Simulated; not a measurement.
## Li3Bi: moving Bi off its site

Li3Bi, Fm-3m, a = 6.691 Å (as given, not relaxed at this level: -2.0 GPa). The structure is a Materials Project entry; whether it is the stable form wasn't checked. The program: LDA, PAW, 420 eV, Γ-centred 10×10×10 mesh on 4 atoms, Gaussian smearing 0.05 eV; no spin polarisation.

```
CELL_PARAMETERS angstrom
0.00000 3.34550 3.34550
3.34550 0.00000 3.34550
3.34550 3.34550 0.00000
ATOMIC_POSITIONS crystal
Li 0.75000 0.75000 0.75000
Li 0.50000 0.50000 0.50000
Li 0.25000 0.25000 0.25000
Bi 0.00000 0.00000 0.00000
```

Atom 4 (Bi) moves by x along the unit vector (0.000, 0.000, 1.000), with its periodic images; all else is held. y is the free energy of the cell over the start, F the force along the path summed over the moved atoms. Symmetry makes y even in x.

```
 x (Å) y (meV) F (eV/Å)
-0.200        ?         ?
-0.100    13.00      0.26
 0.000     0.00      0.00
 0.050     3.25     -0.13
 0.075     7.31     -0.20
 0.125    20.32     -0.33
 0.150    29.28     -0.39
 0.175    39.87     -0.46
```

**Question.** Fit y = c2 x² + c4 x⁴ to the energies of the other rows, give the force constant, and predict energy and force of the missing row.

**Answer.** Least squares on the rows shown. y = 1299.2 x² + 88.696 x⁴. The force constant is 2 c2 = 2.60 eV/Å² (for all images moving together, not for a lone atom). The force −dy/dx at the missing row is 0.52 eV/Å (computed 0.52). At x = -0.200 the fit asked for gives 52.11 meV. The run gave 52.12 meV, so the fit is 0.01 meV too low, a small miss on the scale of the series.

Spin–orbit coupling is left out, which can shift energies with elements as heavy as these.

Cost: 8 of the runs behind this (LDA single point; inputs of 4 atoms) took 5.1 to 15 s of wall time each (median 15 s), on one thread (processor not recorded). Launch command: `dft run input.yaml --threads 1 --pin off --max-ram 1228MiB --backend cpu --events-out ev --progress --plain --runs-dir out`. The program was a development build.
